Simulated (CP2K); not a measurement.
ScBi under changes of volume

One of the cells (27.328 Å³/atom); the others are scaled copies at fixed shape and fractional positions:

```xyz
2
Lattice="4.2597 0.0000 0.0000 2.1299 3.6891 0.0000 2.1299 1.2297 3.4781" Properties=species:S:1:pos:R:3 pbc="T T T"
Bi    0.0000    0.0000    0.0000
Sc    4.2597    2.4594    1.7390
```

The cell comes from a database or a generator and needn't be the stable form of this composition.

```yaml
Program: CP2K 2026.2
Functional: PBE
Potentials_or_basis: POTENTIAL_UZH Bi GTH-PBE-q5, Sc GTH-PBE-q11; TZVP-MOLOPT-PBE-GTH basis
Density_cutoff: 6123 eV
k_mesh: 8 × 8 × 8
Occupations: fermi-dirac, width 0.05 eV
Spin: no spin polarisation
```

| volume (Å³/atom) | energy over the lowest point (meV/atom) | pressure (GPa) |
| --- | --- | --- |
| 25.688 | 32.33 | 5.3 |
| 26.235 | ? | ? |
| 26.781 | 6.84 | 2.3 |
| 27.328 | 1.32 | 1.0 |
| 27.875 | 0.00 | -0.2 |
| 28.421 | 2.47 | -1.3 |
| 28.968 | 8.38 | -2.2 |

Question: What does the run at 26.235 Å³/atom give?

Answer: Energy over the lowest point 17.01 meV/atom; pressure 3.7 GPa.

Worked out: A Birch-Murnaghan fit of order 3 (a polynomial in V^(-2/3)) to the other rows has its minimum at 27.78 Å³/atom with B0 = V·E''(V) = 57 GPa and B' = 4.2. It gives 17.00 meV/atom at 26.235 Å³/atom, against the run's 17.01, and -dE/dV = 3.7 GPa, against 3.7.

Energies are extrapolated to zero smearing.

Caveats: the basis of atomic orbitals isn't converged, which shifts pressures, moduli and gaps.

Time and hardware: 7 timed runs behind this (PBE single point; inputs of 2 atoms) took 64 to 80 s of wall time each (median 71 s), on one thread of Arm Neoverse V1. Launch command: `OMP_NUM_THREADS=1 cp2k.psmp -i scbi_eos.inp -o scbi_eos.out`. The hosts were shared, so the times are rough.
